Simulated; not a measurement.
Crystal: MnPd.

```
Pd Mn
1.0
     3.11013    0.00000    0.00000
     0.00000    3.11013    0.00000
     0.00000    0.00000    3.11013
Pd Mn
1 1
Direct
  0.50000 0.50000 0.50000
  0.00000 0.00000 0.00000
```

The cell comes from a database or a generator and needn't be the stable form of this composition.

```yaml
Program: an electronic-structure code
Task: relaxation of cell and atoms
Functional: PBEsol
Potentials_or_basis: built-in PAW
Cutoff: "420 eV (not typed: the program's choice for these potentials)"
k_mesh: 9 × 9 × 9
Occupations: fermi-dirac, width 0.05 eV
Spin: collinear spin, ferromagnetic start
Starting_moments: "[0.0, 4.0] μB"
```

At the start: volume 15.04 Å³/atom.

Problem. How do energy, volume and symmetry change on relaxing?

Solution. It ends after 5 steps and the volume is 14.40 Å³/atom (-4.2 %); space group Pm-3m (No. 221, to 0.05 Å); moment 4.31 μB per cell.

The path:
| step | energy change (eV) | largest force (eV/Å) | volume (Å³) |
| --- | --- | --- | --- |
| 1 | 0.0000 | 0.0000 | 30.08 |
| 2 | -0.0219 | 0.0000 | 28.34 |
| 3 | -0.0255 | 0.0000 | 28.86 |
| 4 | -0.0255 | 0.0000 | 28.81 |
| 5 | -0.0251 | 0.0000 | 28.81 |

Final structure:
```
CELL_PARAMETERS angstrom
3.06550 0.00000 0.00000
0.00000 3.06550 0.00000
0.00000 0.00000 3.06550
ATOMIC_POSITIONS crystal
Pd 0.50000 0.50000 0.50000
Mn 0.00000 0.00000 0.00000
```

Caveat: the plane-wave basis is chosen anew once the cell has moved, so the energies of steps on either side of that aren't comparable; the PAW data sets come from PBE, with cores solved anew for the run's functional, which leaves a small shift of forces and pressure.

The PBEsol cell relaxation behind this (2 atoms in its input) needed 12 s of wall time on 2 threads of Arm Neoverse V1, with a peak memory of 0.33 GiB. Launch command: `dft run input.yaml --threads 2 --pin off --max-ram 5632MiB --backend cpu --events-out ev --progress --plain --runs-dir out`. The host was shared, and the program was a development build.
